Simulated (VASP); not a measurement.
# MgZn2O3 (P1) in VASP: equation of state with optB88-vdW

Aim: the equation of state of MgZn2O3 with optB88-vdW.

All numbers are computed with VASP 6.6.1; they aren't measurements. Logs are shortened: lines on timing, memory, paths and dates and some standing lists are left out, and cuts for length are marked.

## Step 1: Starting point

The typed cell holds 6 atoms: a = 3.053 Å, b = 3.053 Å, c = 7.452 Å, α = 90.00°, β = 90.00°, γ = 120.00°.

The cell comes from a database or a generator and needn't be the stable form of this composition.

## Step 2: Equation of state, optB88-vdW

run.py reads:

```python
from ase.calculators.vasp import Vasp
from ase.eos import EquationOfState
from ase.io import Trajectory
from ase.io import read
from ase.units import GPa

atoms = read('MgZn2O3.cif', primitive_cell=True, subtrans_included=False)
calc = Vasp(
    directory='calc',
    xc='optb88-vdw',
    pp='PBE',
    setups='minimal',
    prec='Accurate',
    encut=500,
    ediff=1e-06,
    ismear=-5,
    sigma=0.05,
    lreal=False,
    lasph=True,
    nelm=100,
    algo='Normal',
    isif=2,
    lwave=False,
    lcharg=False,
    kpts=[7, 7, 3],
    gamma=True,
)
atoms.calc = calc
cell = atoms.cell.copy()
volumes, energies = [], []
traj = Trajectory('eos.traj', 'w')
for x in [0.94, 0.96, 0.98, 1.0, 1.02, 1.04, 1.06]:
    atoms.set_cell(cell * x ** (1 / 3), scale_atoms=True)
    volumes.append(atoms.get_volume())
    energies.append(atoms.get_potential_energy())
    traj.write(atoms)
    print(f'{x:5.2f} {volumes[-1]:12.5f} {energies[-1]:14.6f}')

v0, e0, B = EquationOfState(volumes, energies, eos='birchmurnaghan').fit()
print(f'V0 = {v0:.4f} A^3, E0 = {e0:.6f} eV, B = {B / GPa:.2f} GPa')
```

MgZn2O3.cif reads:

```cif
data_MgZn2O3
_cell_length_a 3.05259901
_cell_length_b 3.05259901
_cell_length_c 7.45204300
_cell_angle_alpha 90.00000000
_cell_angle_beta 90.00000000
_cell_angle_gamma 119.99999992
_space_group_name_H-M_alt 'P1'
_space_group_name_Hall 'P 1'
_space_group_IT_number 1
loop_
_space_group_symop_operation_xyz
'x,y,z'
loop_
_atom_site_label
_atom_site_type_symbol
_atom_site_symmetry_multiplicity
_atom_site_Wyckoff_symbol
_atom_site_fract_x
_atom_site_fract_y
_atom_site_fract_z
_atom_site_occupancy
Mg1 Mg 1 a 0.0144750100 0.0600889000 0.9977355800 1
Zn1 Zn 1 a 0.3043833000 0.5464888700 0.3361128400 1
Zn2 Zn 1 a 0.6377166400 0.2131555300 0.6729448400 1
O1 O 1 a 0.3478083400 0.7267555700 0.8370355800 1
O2 O 1 a 0.6811416800 0.3934222300 0.1584355800 1
O3 O 1 a 0.0144750100 0.0600889000 0.4977355800 1
```

Potentials or basis: VASP PAW PBE potentials, release 64 (Mg, Zn, O).

Command:

```bash
$ python run.py
```

What it wrote:

```text
<dir> UserWarning: vdW has been enabled, however no location for the vdw_kernel.bindat file has been specified. Set ASE_VASP_VDW environment variable to copy the vdW kernel.
  warnings.warn(
 0.94     56.52927     -15.956474
 0.96     57.73202     -16.125383
 0.98     58.93477     -16.257653
 1.00     60.13752     -16.357470
 1.02     61.34027     -16.427719
 1.04     62.54302     -16.471196
 1.06     63.74577     -16.490624
<dir> UserWarning: The minimum volume of your fit is not in your volumes.  You may not have a minimum in your dataset!
  warnings.warn(
V0 = 64.2066 A^3, E0 = -16.492189 eV, B = 148.87 GPa
```

OUTCAR:

```text
ENCUT = 500.000000
   EDIFF = 1.00e-06
   GGA = BO
   PREC = Accurate
   ISIF = 2
   ISMEAR = -5
   NELM = 100
   LASPH = .TRUE.
   LREAL = .FALSE.

 ion  position               nearest neighbor table
   1  0.014  0.060  0.998-   4 2.17   5 2.17   4 2.17   4 2.17   5 2.17   5 2.17   3 2.87   2 2.89
                             3 3.03   2 3.24
   2  0.304  0.546  0.336-   6 1.80   5 2.00   5 2.21   6 2.33   1 2.89   1 3.24
   3  0.638  0.213  0.673-   4 1.82   6 1.98   6 2.20   4 2.34   1 2.87   1 3.03
   4  0.348  0.727  0.837-   3 1.82   1 2.17   1 2.17   1 2.17   3 2.34
   5  0.681  0.393  0.158-   2 2.00   1 2.17   1 2.17   1 2.17   2 2.21
   6  0.014  0.060  0.498-   2 1.80   3 1.98   3 2.20   2 2.33

  LATTYP: Found a hexagonal cell.
 ALAT       =     3.1124690923
 C/A-ratio  =     2.4412125456

  Lattice vectors:

 A1 = (   3.1124690923,   0.0000000000,   0.0000000000)
 A2 = (  -1.5562345424,   2.6954773046,   0.0000000000)
 A3 = (   0.0000000000,   0.0000000000,   7.5981985960)

Analysis of symmetry for initial positions (statically):
=====================================================================
 Subroutine PRICEL returns:
 Original cell was already a primitive cell.

 Routine SETGRP: Setting up the symmetry group for a
 hexagonal supercell.

 Subroutine GETGRP returns: Found  1 space group operations
 (whereof  1 operations were pure point group operations)
 out of a pool of 24 trial point group operations.

The static configuration has the point symmetry C_1 .

Analysis of symmetry for dynamics (positions and initial velocities):
=====================================================================
 Subroutine PRICEL returns:
 Original cell was already a primitive cell.

 Routine SETGRP: Setting up the symmetry group for a
 hexagonal supercell.

 Subroutine GETGRP returns: Found  1 space group operations
 (whereof  1 operations were pure point group operations)
 out of a pool of 24 trial point group operations.

The dynamic configuration has the point symmetry C_1 .

 Subroutine INISYM returns: Found  1 space group operations
 (whereof  1 operations are pure point group operations),
 and found     1 'primitive' translations

----------------------------------------------------------------------------------------

                                     Primitive cell

  volume of cell :      63.7458

  direct lattice vectors                    reciprocal lattice vectors
     3.112469092  0.000000000  0.000000000     0.321288331  0.185495904  0.000000000
    -1.556234542  2.695477305  0.000000000     0.000000000  0.370991808  0.000000000
     0.000000000  0.000000000  7.598198596     0.000000000  0.000000000  0.131610143

  length of vectors
     3.112469092  3.112469092  7.598198596     0.370991808  0.370991808  0.131610143

  position of ions in fractional coordinates (direct lattice)
     0.014475010  0.060088900  0.997735580
     0.304383300  0.546488870  0.336112840
     0.637716640  0.213155530  0.672944840
     0.347808340  0.726755570  0.837035580
     0.681141680  0.393422230  0.158435580
     0.014475010  0.060088900  0.497735580

  ion indices of the primitive-cell ions
   primitive index   ion index
                 1           1
                 2           2
                 3           3
                 4           4
                 5           5
                 6           6

----------------------------------------------------------------------------------------

 KPOINTS: KPOINTS created by Atomic Simulation Env

Automatic generation of k-mesh.
 Grid dimensions read from file:
 generate k-points for:    7    7    3

 Generating k-lattice:

  Cartesian coordinates                     Fractional coordinates (reciprocal lattice)
     0.045898333  0.026499415  0.000000000     0.142857143 -0.000000000  0.000000000
     0.000000000  0.052998830  0.000000000     0.000000000  0.142857143  0.000000000
     0.000000000  0.000000000  0.043870048     0.000000000  0.000000000  0.333333333

  Length of vectors
     0.052998830  0.052998830  0.043870048

  Shift w.r.t. Gamma in fractional coordinates (k-lattice)
     0.000000000  0.000000000  0.000000000

 TETIRR: Found    438 inequivalent tetrahedra from      882

 Subroutine IBZKPT returns following result:
 ===========================================

 Found     74 irreducible k-points:

 Following reciprocal coordinates:
            Coordinates               Weight
  0.000000  0.000000  0.000000      1.000000
  0.142857  0.000000  0.000000      2.000000
  0.000000  0.142857  0.000000      2.000000
 -0.142857  0.142857  0.000000      2.000000
  0.285714 -0.000000  0.000000      2.000000
  0.000000  0.285714  0.000000      2.000000
[... 16 lines left out ...]
  0.285714  0.285714  0.000000      2.000000
 -0.285714 -0.428571  0.000000      2.000000
 [... further k-points ...]
   k-points           NKPTS =     74   k-points in BZ     NKDIM =     74   number of bands    NBANDS=     26
   number of dos      NEDOS =    301   number of ions     NIONS =      6
   total plane-waves  NPLWV =  32256
   dimension x,y,z NGX =    24 NGY =   24 NGZ =   56
   dimension x,y,z NGXF=    48 NGYF=   48 NGZF=  112
   ions per type =               1   2   3
   NGX,Y,Z   is equivalent  to a cutoff of  12.82, 12.82, 12.25 a.u.
   NGXF,Y,Z  is equivalent  to a cutoff of  25.64, 25.64, 24.51 a.u.
 SYSTEM =  unknown system
   PREC   = accura    normal or accurate (medium, high low for compatibility)
   ISTART =      0    job   : 0-new  1-cont  2-samecut
   ICHARG =      2    charge: 1-file 2-atom 10-const
   ISPIN  =      1    spin polarized calculation?
   LNONCOLLINEAR =      F non collinear calculations
   LSORBIT =      F    spin-orbit coupling
   LASPH  =      T    aspherical Exc in radial PAW
   ENCUT  =  500.0 eV  36.75 Ry    6.06 a.u.   5.67  5.67 13.85*2*pi/ulx,y,z
   NELM   =    100;   NELMIN=  2; NELMDL=  0     # of ELM steps
   EDIFF  = 0.1E-05   stopping-criterion for ELM
   LREAL  =      F    real-space projection
[... 7 lines left out ...]
   TEBEG  =    0.0;   TEEND  =   0.0 temperature during run
   PSTRESS=    0.0 pullay stress
   NELECT =      44.0000    total number of electrons
   NUPDOWN=      -1.0000    fix difference up-down
   EMIN   =  10.00;   EMAX   =-10.00  energy-range for DOS
   EFERMI =   0.00;   METHOD = LEGACY
   ISMEAR =    -5;   SIGMA  =   0.05  broadening in eV -4-tet -1-fermi 0-gaus
   EFERMI_NEDOS =   21; number of points for ismear=-14 and -15
   IALGO  =     38    algorithm
   IMIX   =      4    mixing-type and parameters
     AMIX     =   0.40;   BMIX     =  1.00
     AMIX_MAG =   1.60;   BMIX_MAG =  1.00
  volume/ion in A,a.u.               =      10.62        71.70
  Fermi-wavevector in a.u.,A,eV,Ry     =   1.446800  2.734056 28.480140  2.093231
  Thomas-Fermi vector in A             =   2.564828
   LORBIT       =      0    0 simple, 1 ext, 2 COOP (PROOUT), +10 PAW based schemes
   GGA     = BO    functional components
   LHFCALC =     F    Hartree Fock is set to
   AEXX    =    0.0000 exact exchange contribution
   IVDW_NL    =     1    kernel type
   BPARAM     = 6.3000
   IVDW    =     0    specifies the selected vdW correction
   LEPSILON=     F    determine dielectric tensor
   LRPA    =     F    only Hartree local field effects (RPA)
 non-spin polarized calculation
 Fermi weights with tetrahedron method with Bloechl corrections
  energy-cutoff  :      500.00
  volume of cell :       63.75
 maximum number of plane-waves:      1636
   NGX = 11   NGY = 11   NGZ = 27

 number of electron      44.0000000 magnetization

 Free energy of the ion-electron system (eV)
  ---------------------------------------------------
  ext. energy  EPLUGINS =         0.00000000
  ---------------------------------------------------
  free energy    TOTEN  =       -16.49062449 eV

  energy without entropy =      -16.49062449  energy(sigma->0) =      -16.49062449

 E-fermi :   1.8239     XC(G=0): -11.4199

 val. band max:        1.7810812198   @ k =  -0.1429   0.2857   0.0000
 cond. band min:       3.4072569339   @ k =   0.0000   0.0000   0.0000
 fundamental gap:      1.6261757141
 Fermi energy:         1.8239146179

 k-point     1 :       0.0000    0.0000    0.0000
  band No.  band energies     occupation
      1     -15.8395      2.00000
      2     -15.2272      2.00000
      3     -14.6628      2.00000
      4      -4.2600      2.00000
      5      -3.8687      2.00000
      6      -3.4313      2.00000
[... 18 lines left out ...]
     25       7.6335      0.00000
     26      11.8662      0.00000

 k-point     2 :       0.1429    0.0000    0.0000
  band No.  band energies     occupation
      1     -15.6936      2.00000
      2     -15.1477      2.00000
      3     -14.5724      2.00000
      4      -4.1205      2.00000
      5      -3.8019      2.00000
      6      -3.5257      2.00000
[... 18 lines left out ...]
     25       8.5355      0.00000
[... 608 lines left out ...]
     25      10.2794      0.00000
     26      10.9166      0.00000

 k-point    24 :      -0.2857   -0.4286    0.0000
  band No.  band energies     occupation
      1     -14.8796      2.00000
      2     -14.7863      2.00000
      3     -14.1169      2.00000
      4      -4.0950      2.00000
      5      -3.8513      2.00000
      6      -3.5819      2.00000
[... 18 lines left out ...]
     25      10.3168      0.00000
     26      10.9035      0.00000

 [... further k-points ...]
[... 5 lines left out ...]
  --------------------------------------------------------------------------------------
  -------------------------------------------------------------------------------------
  Total       -2.7158866      1.6989531      1.9599450      0.0046122     -4.2471659     -1.4160061
  in kB      -68.2607168     42.7012510     49.2609860      0.1159221   -106.7476796    -35.5897020
  external PRESSURE =       7.9005067 kB  Pullay stress =       0.0000000 kB

 VOLUME and BASIS-vectors are now :
 -----------------------------------------------------------------------------
  energy-cutoff  :      500.00
  volume of cell :       63.75
      direct lattice vectors                 reciprocal lattice vectors
     3.112469092  0.000000000  0.000000000     0.321288331  0.185495904  0.000000000
    -1.556234542  2.695477305  0.000000000     0.000000000  0.370991808  0.000000000
     0.000000000  0.000000000  7.598198596     0.000000000  0.000000000  0.131610143

 POSITION                                       TOTAL-FORCE (eV/Angst)
 -----------------------------------------------------------------------------------
     -0.04846      0.16197      7.58099         0.079523     -0.217097      0.463363
      0.09692      1.47305      2.55385        -0.008421      1.918689     -1.609851
      1.65315      0.57456      5.11317        -0.186622      1.611897     -1.642392
     -0.04846      1.95895      6.35996        -0.275145     -1.632497      1.859824
      1.50778      1.06046      1.20383         0.323327      0.069258     -0.666963
     -0.04846      0.16197      3.78189         0.067338     -1.750251      1.596019
 -----------------------------------------------------------------------------------
    total drift:                               -0.000925      0.000248     -0.001862

  FREE ENERGIE OF THE ION-ELECTRON SYSTEM (eV)
  ---------------------------------------------------
  free  energy   TOTEN  =       -16.4906244888 eV

  energy  without entropy=      -16.4906244888  energy(sigma->0) =      -16.49062449

Total vdW correction in eV:      9.2150927
```

INCAR:

```text
AGGAC = 0.000000
ENCUT = 500.000000
PARAM1 = 0.183333
PARAM2 = 0.220000
SIGMA = 0.050000
EDIFF = 1.00e-06
ALGO = Normal
GGA = BO
PREC = Accurate
ISIF = 2
ISMEAR = -5
NELM = 100
LASPH = .TRUE.
LCHARG = .FALSE.
LUSE_VDW = .TRUE.
LWAVE = .FALSE.
LREAL = .FALSE.
```

Wall time 18 min (1 thread of Intel Xeon Platinum 8488C (Sapphire Rapids), shared host); peak memory 0.45 GiB.

Results:

```yaml
Equilibrium_volume: "10.70 Å³/atom (rough: see the caveat)"
Bulk_modulus_at_fixed_shape_and_positions: 149 GPa (rough)
```

Energy against volume, from the lowest point:
| volume (Å³/atom) | energy (meV/atom) |
| --- | --- |
| 9.422 | 89.03 |
| 9.622 | 60.87 |
| 9.822 | 38.83 |
| 10.023 | 22.19 |
| 10.223 | 10.48 |
| 10.424 | 3.24 |
| 10.624 | 0.00 |

Caveat: the minimum lies near or beyond the end of the volumes run; the cell was scaled at fixed shape and fractional positions, which overstates the stiffness of a crystal with free parameters, most of all of layers and chains; the PAW data sets were made with another functional, which shifts forces and pressure a little.
